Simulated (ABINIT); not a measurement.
RbMgF3:

```
CELL_PARAMETERS angstrom
4.05693 0.00000 0.00000
0.00000 4.05693 0.00000
0.00000 0.00000 4.05693
ATOMIC_POSITIONS crystal
Rb 0.00000 0.00000 0.00000
Mg 0.50000 0.50000 0.50000
F 0.50000 0.50000 0.00000
F 0.50000 0.00000 0.50000
F 0.00000 0.50000 0.50000
```

The cell comes from a database or a generator and needn't be the stable form of this composition.

| Quantity | Value |
| --- | --- |
| Program | ABINIT 10.8.3 (patched build) |
| Task | single point |
| Functional | PBE |
| Potentials or basis | JTH PAW PBE v2.0 |
| Cutoff | 626 eV |
| k mesh | 7 × 7 × 7 |
| Occupations | fermi-dirac, width 0.05 eV |
| Spin | no spin polarisation |

On this cell: pressure 4.1 GPa; largest force zero by symmetry; band gap on the k mesh 7.36 eV, indirect (least direct gap 7.50 eV).

The same run follows on a disturbed copy (atoms moved at random, drawn with an rms of 0.05 Å):

```
CELL_PARAMETERS angstrom
4.05693 0.00000 0.00000
0.00000 4.05693 0.00000
0.00000 0.00000 4.05693
ATOMIC_POSITIONS crystal
Rb 0.99259 0.00127 0.99575
Mg 0.50581 0.51033 0.49586
F 0.50436 0.50707 0.99020
F 0.49157 0.98582 0.49276
F 0.01641 0.49183 0.50646
```

Task: What does the disturbed cell give?

Result: The energy moves by +12.7 meV/atom; pressure 4.6 GPa; largest force 0.779 eV/Å; band gap on the k mesh 7.34 eV, indirect (least direct gap 7.48 eV).

Forces in eV/Å, atoms in the order of the input:
```
Rb   0.150  0.014  0.029
Mg   0.092 -0.633 -0.092
F    0.066 -0.154  0.262
F    0.219  0.748 -0.019
F   -0.526  0.025 -0.180
```

Stress tensor (GPa, compression positive):
```
 4.29  0.07 -0.01
 0.07  5.38 -0.06
-0.01 -0.06  4.27
```

Caveats: an odd mesh through Γ misses points on the zone boundary, where band edges often lie.

Of two timed runs behind this (PBE single point; inputs of 5 atoms), the shorter took 45 s of wall time and the longer 6.4 min, on one thread of Arm Neoverse V1. Launch command: `abinit run.abi > log 2>&1`. The hosts were shared, so the times are rough.
